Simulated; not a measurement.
# CaZn2Sb2 under changes of volume

One of the cells (25.497 Å³/atom); the others are scaled copies at fixed shape and fractional positions:

```
Sb Zn Ca
1.0
     4.44100    0.00000    0.00000
    -2.22050    3.84602    0.00000
     0.00000    0.00000    7.46400
Sb Zn Ca
2 2 1
Direct
  0.66667 0.33333 0.74290
  0.33333 0.66667 0.25710
  0.66667 0.33333 0.36930
  0.33333 0.66667 0.63070
  0.00000 0.00000 0.00000
```

```yaml
Program: an electronic-structure code
Functional: PBE
Potentials_or_basis: built-in PAW
Cutoff: "420 eV (not typed: the program's choice for these potentials)"
k_mesh: 7 × 7 × 4
Occupations: fermi-dirac, width 0.05 eV
Spin: no spin polarisation
```

```tsv
volume (Å³/atom)	energy over the lowest point (meV/atom)	pressure (GPa)	largest force (eV/Å)
23.967	31.02	5.0	0.275
24.477	17.44	3.6	0.196
24.987	8.00	2.3	0.125
25.497	2.32	1.2	0.060
26.007	0.00	0.2	0.021
26.517	?	?	?
27.027	4.13	-1.5	0.101
```

Problem. What does the run at 26.517 Å³/atom give?

Solution. Energy over the lowest point 0.71 meV/atom; pressure -0.7 GPa; largest force 0.052 eV/Å.

Worked out: A Birch-Murnaghan fit of order 3 (a polynomial in V^(-2/3)) to the other rows has its minimum at 26.14 Å³/atom with B0 = V·E''(V) = 47 GPa and B' = 4.4 at fixed shape and positions, which overstates the stiffness. It gives 0.70 meV/atom at 26.517 Å³/atom, against the run's 0.71, and -dE/dV = -0.7 GPa, against -0.7.

Energies are extrapolated to zero smearing.

Timing: 7 timed runs behind this (PBE single point; inputs of 5 atoms) took 3 to 3.8 s of wall time each (median 3.2 s), on 2 threads of Intel Xeon Platinum 8581C (Emerald Rapids). Launch command: `dft run input.yaml --threads 2 --pin off --max-ram 5120MiB --backend cpu --events-out ev --progress --plain --runs-dir out`. The hosts were shared, so the times are rough. The program was a development build.
